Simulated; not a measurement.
## BaO2: strain energy, fitted

BaO2, I4/mmm, a = 3.774 Å, c = 6.755 Å. The structure is a Materials Project entry; whether it is the stable form wasn't checked. The program: PBEsol, PAW, 420 eV, Γ-centred 8×8×4 mesh on 6 atoms, Gaussian smearing 0.02 eV; no spin polarisation. Series: uniaxial strain along a, with b, c and atoms relaxed; x is the strain in per cent. y is the free energy over the unstrained cell, V0 = 16.033 Å³/atom.

| x (%) | y (meV/atom) |
| --- | --- |
| -3.0 | ? |
| -1.5 | 1.17 |
| 0.0 | 0.00 |
| 1.5 | 1.14 |
| 3.0 | 4.43 |

**Question.** Fit y = c2 x² + c3 x³ to the other rows, turn c2 into a modulus, and predict the missing energy.

**Answer.** Least squares on the rows shown. y = 0.5118 x² − 0.006468 x³. In eV per unit strain² c2 is 5.118; this is Young's modulus along the axis (E = ½ Y V0 ε²): 2 × 5.118 × 160.2 / (16.033) = 102 GPa. At x = -3.0 the fit asked for gives 4.78 meV/atom. The run gave 4.61 meV/atom, so the fit is 0.17 meV/atom too high, 3.7 % of the span of the series, against an rms of 0.006 meV/atom on the fitted rows. The row lies outside the fitted range. With a term in x⁴ added, a fit to the same known rows (none to spare) predicts 4.67 meV/atom, so most of the miss is curvature that the known rows already hold.

2 further runs of this set didn't finish or converge.

Time and hardware: 10 of the runs behind this (inputs of 6 atoms) took 15 s to 3.6 min of wall time each (median 59 s), on one thread (processor not recorded). Of these: PBEsol single point, 15 s; PBEsol cell relaxation (4 runs), 3.1 to 3.6 min each. Each time covers all that its run computed. The program was a development build.
